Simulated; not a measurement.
## TiPd: moving Ti off its site

TiPd, Pm-3m, a = 3.180 Å (as given, not relaxed at this level: -3.6 GPa). The structure is a COD entry; whether it is the stable form wasn't checked. The program: r2SCAN, PAW, 500 eV, Γ-centred 16×16×16 mesh on 2 atoms, Gaussian smearing 0.15 eV; no spin polarisation.

```xyz
2
Lattice="3.1800 0.0000 0.0000 0.0000 3.1800 0.0000 0.0000 0.0000 3.1800" Properties=species:S:1:pos:R:3 pbc="T T T"
Ti    1.5900    1.5900    1.5900
Pd    0.0000    0.0000    0.0000
```

Atom 1 (Ti) moves by x along the unit vector (-0.577, -0.577, -0.577), with its periodic images; all else is held. y is the free energy of the cell over the start, F the force along the path summed over the moved atoms. Symmetry makes y even in x.

```tsv
x (Å)	y (meV)	F (eV/Å)
-0.1000	?	?
-0.0500	3.68	0.15
0.0000	0.00	0.00
0.0125	0.23	-0.04
0.0250	0.92	-0.07
0.0375	2.07	-0.11
0.0625	5.76	-0.18
0.0750	8.30	-0.22
0.0875	11.30	-0.26
```

Question: Fit y = c2 x² + c4 x⁴ to the energies of the other rows, give the force constant, and predict energy and force of the missing row.

Answer: Least squares on the rows shown. y = 1472 x² + 527.6 x⁴. The force constant is 2 c2 = 2.94 eV/Å², for the cell as given, at -3.6 GPa (for all images moving together, not for a lone atom). With two atoms in a cubic cell this is the optical mode at Γ (in a metal it hangs on mesh and smearing): ω = 521.5 √(2 c2/μ) = 156 cm⁻¹ for μ = 33.02 u. The force −dy/dx at the missing row is 0.30 eV/Å (computed 0.30). At x = -0.1000 the fit asked for gives 14.77 meV. The run gave 14.77 meV, the same to the digits shown.

Cost: 9 of the runs behind this (r2SCAN single point; inputs of 2 atoms) took 9 to 51 s of wall time each (median 50 s), on one thread of Arm Neoverse V1 or Arm Neoverse V2. Launch command: `dft run input.yaml --threads 1 --pin off --max-ram 2560MiB --backend cpu --events-out ev --progress --plain --runs-dir out`. The hosts were shared, so the times are rough. The program was a development build.
